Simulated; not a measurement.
## E(M) for NiH (Fm-3m)

```
CELL_PARAMETERS angstrom
0.00000 1.83867 1.83867
1.83867 0.00000 1.83867
1.83867 1.83867 0.00000
ATOMIC_POSITIONS crystal
Ni 0.00000 0.00000 0.00000
H 0.50000 0.50000 0.50000
```

The geometry is a structure from the Materials Project, held fixed and not relaxed.

The runs share PBE, 13×13×13 k mesh, Fermi–Dirac smearing of 0.05 eV. PAW means the program on its default frozen-core files; LAPW is all-electron LAPW. Site moments are integrated in spheres about the atoms, whose radii differ between the methods. Start moments of the first PAW run (μB): Ni1 1.5.

Each run fixes M = N↑ − N↓ with two Fermi levels; the holding field B = (E_F↑ − E_F↓)/2μB is the slope of the free energy against M over μB. Energies count from each method's free run. The held moment starts spread evenly over Ni1.

Does the cell keep a net moment when the moments are free, and how does its energy change with a held moment?

The free run has no net moment (M = 0.00 μB). 
| M (μB/cell) | ΔF PAW (meV/cell) | ΔF LAPW (meV/cell) | B, PAW (T) | largest site moment, PAW (μB) | pressure, PAW (GPa) |
| --- | --- | --- | --- | --- | --- |
| 0.00 | 0.0 | 0.0 | – | 0.00 | 8.0 |
| 0.05 | +0.7 | +0.7 | +522 | 0.05 | 8.0 |
| 0.15 | +7.9 | – | +1835 | 0.14 | 8.1 |
| 0.30 | +31.4 | – | +3656 | 0.28 | 8.8 |
| 0.50 | +93.5 | +93.3 | +7317 | 0.46 | 10.5 |
| 0.80 | +267.2 | +266.7 | +14512 | 0.72 | 14.0 |
| 1.20 | +849.8 | +848.8 | +33745 | 1.02 | 24.0 |

Separate runs put a uniform field on the spins (g = 2):

```csv
field (T),M PAW (μB/cell),M LAPW (μB/cell)
500,0.048,0.048
1000,0.081,0.081
```

The runs typed with the search for lower states off end where their start leads. These are results for the start and cell typed. The real compound can order otherwise, in a larger cell, or not at all, since semilocal functionals at zero temperature often overstate magnetism.

Time and hardware: 19 timed runs behind this (inputs of 2 atoms) took 4.4 to 48 s of wall time each (median 9.6 s), on one thread of Intel Xeon Platinum 8259CL (Skylake/Cascade Lake). Launch command: `dft run input.yaml --threads 1 --pin off --max-ram 3072MiB --backend cpu --events-out ev --progress --plain --runs-dir out`. The hosts were shared, and the program was a development build.
